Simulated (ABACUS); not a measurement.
**Pa: single point with B86bPBE**

Pa:

```xyz
1
Lattice="-1.9625 1.9625 1.6190 1.9625 -1.9625 1.6190 1.9625 1.9625 -1.6190" Properties=species:S:1:pos:R:3 pbc="T T T"
Pa    0.0000    0.0000    0.0000
```

| Quantity | Value |
| --- | --- |
| Program | ABACUS 3.10.1 |
| Task | single point |
| Functional | B86bPBE |
| Potentials or basis | unnamed-code NC PBE, unnamed-code NC actinides |
| Cutoff | 1129 eV |
| Density cutoff | 4517 eV |
| Basis | plane waves |
| k mesh | 9 × 9 × 9 |
| Occupations | fermi-dirac, width 0.05 eV |
| Spin | no spin polarisation |

- Pressure: 1.3 GPa
- Band gap on the k mesh: none (metal or under the smearing width)

Stress tensor (GPa, compression positive):
```
1.79 0.00 0.00
0.00 1.79 0.00
0.00 0.00 0.39
```

Levels at points of the mesh, in eV from the Fermi level:
```tsv
k point	band 7	band 8	band 9	band 10	band 11	band 12	band 13	band 14	band 15	band 16
(0.00, 0.00, 0.00)	-16.48	-16.48	-16.00	-4.57	-0.31	-0.31	-0.08	0.63	1.91	1.91
```

Wall time 17 s on 4 MPI ranks on Intel(R) Xeon(R) Platinum 8488C (Sapphire Rapids), on a shared host, peak memory 0.36 GiB a rank.

Caveat: the potentials were made for another functional, which shifts forces and pressure; spin-orbit coupling is left out, which moves the levels of the heavy elements.
